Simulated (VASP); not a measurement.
A run of VASP 6.6.1 is set up as follows.

File INCAR:

```
SYSTEM = AlGaN2
PREC     = Accurate       ! precision mode
ENCUT    = 520            ! plane-wave cutoff, eV
EDIFF    = 1E-7           ! SCF threshold, eV
ISMEAR   = 0              ! smearing method
SIGMA    = 0.02           ! smearing width, eV
LREAL    = .FALSE.        ! projectors in reciprocal space
LASPH    = .TRUE.         ! aspherical terms in the spheres
NELM     = 100            ! most SCF steps
ALGO     = Normal         ! electronic algorithm
ISIF     = 2              ! what is computed and relaxed
LWAVE    = .FALSE.        ! write WAVECAR
LCHARG   = .FALSE.        ! write CHGCAR
GGA      = PE             ! functional
NBANDS   = 21             ! bands
```

Contents of KPOINTS:

```
regular mesh
0
G
  9 9 6
  0 0 0
```

Contents of POSCAR:

```
AlGaN2
1.0
    3.2333171325      0.0000000000      0.0000000000
   -1.6166585662      2.8001347753      0.0000000000
    0.0000000000      0.0000000000      5.2472591272
Al Ga N
1 1 2
Direct
    0.0000000000      0.0000000000      0.9989129988
    0.6666666667      0.3333333333      0.4975302086
    0.6666666667      0.3333333333      0.1117343537
    0.0000000000      0.0000000000      0.6282224489
```

Potentials or basis: VASP PAW PBE potentials, release 64 (Al, Ga_d, N).

The run is started by

```console
$ cat potpaw_PBE.64/Al/POTCAR potpaw_PBE.64/Ga_d/POTCAR potpaw_PBE.64/N/POTCAR > POTCAR
$ mpirun -np 1 vasp_std > vasp.out
```

Q: Estimate the pressure.

A: -9.5 GPa.

Q: Predict the band gap on the k mesh.

A: 2.28 eV, direct.

Forces in eV/Å, atoms in the order of the input:
```
Al   0.000  0.000 -0.001
Ga   0.000  0.000  0.005
N    0.000  0.000 -0.026
N    0.000  0.000  0.022
```

The PBE single point behind this (4 atoms in its input) took 20 s of wall time on one MPI rank of Intel Xeon 6975P-C (Granite Rapids). The host was shared with other jobs, which can slow a run.
